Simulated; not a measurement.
Crystal: MnO.

```
CELL_PARAMETERS angstrom
0.00000 2.22200 2.22200
2.22200 0.00000 2.22200
2.22200 2.22200 0.00000
ATOMIC_POSITIONS crystal
Mn 0.00000 0.00000 0.00000
O 0.50000 0.50000 0.50000
```

Base run:

```yaml
Program: an electronic-structure code
Functional: PBE
Potentials_or_basis: built-in PAW
Cutoff: "420 eV (not typed: the program's choice for these potentials)"
k_mesh: 9 × 9 × 9
Occupations: fermi-dirac, width 0.05 eV
Spin: collinear spin, ferromagnetic start
Starting_moments: "[8.0, 0.0] μB"
Fixed_moment: 8 μB
```

Its results: pressure 119.7 GPa; site moments Mn +4.53; O +1.86 μB.

**Question.** After a change of settings the same cell gave: pressure 5.1 GPa; site moments Mn +4.18; O +0.28 μB. Which change was it?
A. fixed moment from 8 μB to 2 μB; moments at the start from [8.0, 0.0] to [2.0, 0.0]
B. fixed moment from 8 μB to 3 μB; moments at the start from [8.0, 0.0] to [3.0, 0.0]
C. fixed moment from 8 μB to 6 μB; moments at the start from [8.0, 0.0] to [6.0, 0.0]
D. fixed moment from 8 μB to 5 μB; moments at the start from [8.0, 0.0] to [5.0, 0.0]

**Answer.** D.

Caveats: the total moment is fixed, so each spin has its own Fermi level; a cell with one magnetic atom can't hold antiferromagnetic order, which such compounds often take; the thresholds are loose for stress; the pressure on the cell as given is tens of GPa (some runs).

Run times: 7 timed runs behind this (PBE single point; inputs of 2 atoms) took 1.1 to 2.5 s of wall time each (median 1.1 s), on 2 threads of Arm Neoverse V2. Launch command: `dft run input.yaml --threads 2 --pin off --max-ram 5632MiB --backend cpu --events-out ev --progress --plain --runs-dir out`. The hosts were shared, so the times are rough. The program was a development build.
